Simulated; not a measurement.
**YPt2Si2 (P4/nmm): the equilibrium volume**

Aim: the volume at which the pressure of YPt2Si2 (P4/nmm) vanishes.

Method: DFT PBEsol, scalar-relativistic, plane waves, PAW.

3 further runs of the same task are left out: 3 set aside as unsound or not needed. Runs told in other sessions of the task aren't counted.

**1. The starting structure**

Symmetry: P4/nmm, No. 129, tetragonal system. Conventional cell: a = 4.145 Å, b = 4.145 Å, c = 9.742 Å, α = 90.00°, β = 90.00°, γ = 90.00°. Y (site symmetry 4mm) has 8 Si at 3.16 Å and 9 Pt at 3.16 to 3.59 Å in its first shell of neighbours. Around Si (site symmetry -4m2) lie 4 Pt at 2.40 Å and 4 Y at 3.16 Å. Si (site symmetry 4mm) is surrounded by 5 Pt at 2.36 to 2.45 Å and 4 Y at 3.16 Å. Around Pt (site symmetry -4m2) lie 4 Si at 2.45 Å. Around Pt (site symmetry 4mm) lie 5 Si at 2.36 to 2.40 Å.

As a file:

```
CELL_PARAMETERS angstrom
4.14470 0.00000 0.00000
0.00000 4.14470 0.00000
0.00000 0.00000 9.74150
ATOMIC_POSITIONS crystal
Y 0.00000 0.50000 0.74496
Y 0.50000 0.00000 0.25504
Si 0.00000 0.00000 0.50000
Si 0.50000 0.50000 0.50000
Si 0.00000 0.50000 0.13395
Si 0.50000 0.00000 0.86605
Pt 0.00000 0.00000 0.00000
Pt 0.50000 0.50000 0.00000
Pt 0.00000 0.50000 0.37666
Pt 0.50000 0.00000 0.62334
```

**2. The first run (PBEsol, 4×4×2 mesh)**

The input, input.yaml:

```yaml
crystal:
  lattice:
    - [4.1446978576, 0.0, 0.0]
    - [0.0, 4.1446978576, 0.0]
    - [0.0, 0.0, 9.7415040321]
  atoms:
    - { symbol: "Y", position: [0.0, 0.5, 0.7449588416] }
    - { symbol: "Y", position: [0.5, 0.0, 0.2550411584] }
    - { symbol: Si, position: [0.0, 0.0, 0.5] }
    - { symbol: Si, position: [0.5, 0.5, 0.5] }
    - { symbol: Si, position: [0.0, 0.5, 0.1339512248] }
    - { symbol: Si, position: [0.5, 0.0, 0.8660487752] }
    - { symbol: Pt, position: [0.0, 0.0, 0.0] }
    - { symbol: Pt, position: [0.5, 0.5, 0.0] }
    - { symbol: Pt, position: [0.0, 0.5, 0.3766565644] }
    - { symbol: Pt, position: [0.5, 0.0, 0.6233434356] }
basis:
  ecutwfc: 420
kpoints:
  mp_grid: { grid: [4, 4, 2] }
hamiltonian:
  xc: pbesol
scf:
  occupations: { method: gaussian, width: 0.1 }
output:
  forces: true
  stress: true
  eigenvalues: true
```

Command:

```sh
$ dft run input.yaml --threads 8 --pin off --max-ram 14336MiB --backend cpu --events-out ev --progress --plain --runs-dir out
```

The runs that follow: Full relaxation.

Q: Predict the outcome of this session. Wanted: volume; pressure; conventional cell; gap on the mesh.

The runs gave:

| quantity | value |
| --- | --- |
| volume | 16.885 Å³/atom |
| pressure | 0.00 GPa |
| conventional cell | a = 4.149 Å, b = 4.149 Å, c = 9.809 Å, α = 90.00°, β = 90.00°, γ = 90.00° |
| gap on the mesh | none (metal) |

From the first run shown, the volume went from 16.73 to 16.88 Å³/atom (+0.9 %) in 2 runs, where the pressure is zero within 0.01 GPa. Spin–orbit coupling is left out, though the cell holds Pt; in elements this heavy it can shift levels and gaps by tenths of an eV.

Wall-clock times with 10 atoms in the input: PBEsol single point, 0.62 s; PBEsol cell relaxation, 8.3 s. They ran on 8 threads of AMD EPYC 9R45 (Zen 5). This isn't a like-for-like benchmark. The hosts were shared, and the program was a development build.
